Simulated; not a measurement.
The system is ZnPt.

```
CELL_PARAMETERS angstrom
2.86400 0.00000 0.00000
0.00000 2.86400 0.00000
0.00000 0.00000 3.51000
ATOMIC_POSITIONS crystal
Pt 0.00000 0.00000 0.00000
Zn 0.50000 0.50000 0.50000
```

```yaml
Program: an electronic-structure code
Task: single point
Functional: PBE
Potentials_or_basis: built-in PAW
Cutoff: "420 eV (not typed: the program's choice for these potentials)"
k_mesh: 9 × 9 × 8
Occupations: fermi-dirac, width 0.05 eV
Spin: no spin polarisation
```

On this cell: pressure 2.6 GPa; largest force under 0.003 eV/Å; band gap on the k mesh none (metal or under the smearing width).

The same run follows on a disturbed copy (atoms moved at random, drawn with an rms of 0.05 Å):

```
Pt Zn
1.0
     2.86400    0.00000    0.00000
     0.00000    2.86400    0.00000
     0.00000    0.00000    3.51000
Pt Zn
1 1
Direct
  0.98336 0.00750 0.99367
  0.48172 0.48618 0.49809
```

Question: What changes?

Answer: The energy (extrapolated to zero smearing) moves by +4.4 meV/atom; pressure 2.8 GPa; largest force 0.282 eV/Å; band gap on the k mesh none (metal or under the smearing width).

Forces in eV/Å, atoms in the order of the input:
```
Pt  -0.020 -0.259  0.111
Zn   0.020  0.259 -0.111
```

Stress tensor (GPa, compression positive):
```
 3.13  0.02 -0.01
 0.02  2.97 -0.14
-0.01 -0.14  2.26
```

Of two timed runs behind this (PBE single point; inputs of 2 atoms), the shorter took 0.88 s of wall time and the longer 5.3 s, on 2 threads of Arm Neoverse V2. Launch command: `dft run input.yaml --threads 2 --pin off --max-ram 5120MiB --backend cpu --events-out ev --progress --plain --runs-dir out`. The hosts were shared with other jobs. The program was a development build.
